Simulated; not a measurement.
Crystal: SnS.

```xyz
2
Lattice="0.0000 2.9000 2.9000 2.9000 0.0000 2.9000 2.9000 2.9000 0.0000" Properties=species:S:1:pos:R:3 pbc="T T T"
Sn    2.9000    2.9000    2.9000
S     0.0000    0.0000    0.0000
```

Measurements of this composition are mostly on another form, of space group No. 62.

* Program: an electronic-structure code
* Task: single point
* Functional: PBE
* Potentials or basis: built-in PAW
* Cutoff: 420 eV (not typed: the program's choice for these potentials)
* k mesh: 8 × 8 × 8
* Occupations: fermi-dirac, width 0.05 eV
* Spin: no spin polarisation

On this cell: pressure 1.3 GPa; largest force zero by symmetry; band gap on the k mesh 0.63 eV, direct.

The same run follows on a disturbed copy (atoms moved at random, drawn with an rms of 0.05 Å):

```
Sn S
1.0
     0.00000    2.90000    2.90000
     2.90000    0.00000    2.90000
     2.90000    2.90000    0.00000
Sn S
1 1
Direct
  0.50717 0.50291 0.49969
  0.99627 0.01187 0.99932
```

**Question.** What changes?

**Answer.** The energy moves by +0.0 meV/atom; pressure 1.3 GPa; largest force 0.003 eV/Å; band gap on the k mesh 0.63 eV, direct.

Forces on the atoms (eV/Å):
```
Sn   0.002 -0.003  0.000
S   -0.002  0.003  0.000
```

Caveats: spin-orbit coupling is left out, which moves the levels of the heavy elements.

A k mesh can miss the band edges.

Cost: of two timed runs behind this (PBE single point; inputs of 2 atoms), the shorter took 1.9 s of wall time and the longer 13 s, on one thread of Intel Xeon at 2.3 GHz. Launch command: `dft run input.yaml --threads 1 --pin off --max-ram 3584MiB --backend cpu --events-out ev --progress --plain --runs-dir out`. The hosts were shared, and the program was a development build.
